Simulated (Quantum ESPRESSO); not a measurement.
# MnRh under changes of volume

One of the cells (14.103 Å³/atom); the others are scaled copies at fixed shape and fractional positions:

```xyz
2
Lattice="3.0440 0.0000 0.0000 0.0000 3.0440 0.0000 0.0000 0.0000 3.0440" Properties=species:S:1:pos:R:3 pbc="T T T"
Rh    1.5220    1.5220    1.5220
Mn    0.0000    0.0000    0.0000
```

| Property | Result |
| --- | --- |
| Program | Quantum ESPRESSO 7.5 |
| Functional | LDA |
| Potentials or basis | GBRV 1.5 LDA |
| Cutoff | 612 eV |
| Density cutoff | 4898 eV |
| k mesh | 9 × 9 × 9 |
| Occupations | fermi-dirac, width 0.05 eV |
| Spin | collinear spin, ferromagnetic start |
| Starting moments | [0.6, 4.0] μB |

| volume (Å³/atom) | energy over the lowest point (meV/atom) | pressure (GPa) | moment (μB per cell) |
| --- | --- | --- | --- |
| 13.257 | 0.00 | -6.0 | 3.97 |
| 13.539 | 13.85 | -9.9 | 4.01 |
| 13.821 | ? | ? | ? |
| 14.103 | 59.77 | -16.4 | 4.06 |
| 14.385 | 90.92 | -19.2 | 4.08 |
| 14.667 | 126.60 | -21.6 | 4.09 |
| 14.949 | 166.21 | -23.7 | 4.09 |

Problem. What does the run at 13.821 Å³/atom give?

Solution. Energy over the lowest point 33.92 meV/atom; pressure -13.3 GPa; moment 4.05 μB per cell.

Worked out: A Birch-Murnaghan fit of order 3 (a polynomial in V^(-2/3)) to the other rows has its minimum at 12.88 Å³/atom, just outside them, with B0 = V·E''(V) = 216 GPa and B' = 4.2. It gives 33.95 meV/atom at 13.821 Å³/atom, against the run's 33.92, and -dE/dV = -13.2 GPa, against -13.3. A parabola through the other rows of the moment, of slope 0.0961 μB per Å³/atom there, gives 4.04 μB, against the run's 4.05.

Energies are extrapolated to zero smearing.

Cost: 7 timed runs behind this (LDA single point; inputs of 2 atoms) took 14 to 17 s of wall time each (median 16 s), on 2 MPI ranks of Arm Neoverse V2. Launch command: `OMP_NUM_THREADS=1 mpirun -n 2 pw.x -nk 2 -in pw.in > pw.out`. The hosts were shared, so the times are rough.
